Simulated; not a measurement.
**Ge2Pt at a changed volume — electric field gradients**

The cell is a COD entry, relaxed with PBE at fixed cell and then changed (volume scaled by 1.06, ions relaxed).

Space group Pnnm (No. 58); a = 5.8923, b = 6.3185, c = 2.9712 Å.

```csv
site,Wyckoff,site symmetry,x,y,z
Ge,4g,..m,0.1679,0.6283,0.0000
Pt,2a,..2/m,0.0000,0.0000,0.0000
```

One atom of each set is listed.

Method: Kohn–Sham DFT, PBE, plane waves and PAW, scalar-relativistic, 420 eV cutoff, Γ-centred 8×8×16 k-points, Fermi–Dirac smearing 0.05 eV.

V_zz is the principal component of the electric field gradient with the largest magnitude, η = (V_xx − V_yy)/V_zz and C_Q = eQV_zz/h.

Ge-73: I = 9/2, Q = -196.0 mb. Q values from Pyykkö, Mol. Phys. 116, 1328 (2018).

(1) Give the quadrupolar parameters of the distinct sites.

## Answers

(1) 

| site | atoms | first shell | V_zz (10²¹ V/m²) | η | C_Q (MHz) |
| --- | --- | --- | --- | --- | --- |
| Ge | 4 | 3 Pt at 2.55–2.59 Å, 3 Ge at 2.56–2.97 Å | 8.60 | 0.82 | -40.8 |
| Pt | 2 | 6 Ge at 2.55–2.59 Å, 2 Pt at 2.97 Å | 12.29 | 0.35 | – |

Pt has no stable isotope with a ground-state quadrupole moment in the table, so no C_Q is given.

The run finds no gap above 0.1 eV (a metal, or nearly one), so the gradients can move by 10 % or more with the k-mesh. Spin–orbit coupling is left out, which by the program's warning shifts gradients at and beside heavy atoms such as Pt by some per cent, and by up to a factor of two.

The run behind this (6 atoms in its input) took 48 s on one thread of AMD EPYC 9R45 (Zen 5), with a peak memory of 1.4 GiB. The command was `dft run input.yaml --threads 1 --pin off --max-ram 3072MiB --backend cpu --events-out ev --progress --plain --runs-dir out`. The host was shared, so the time is rough. The program was a development build.
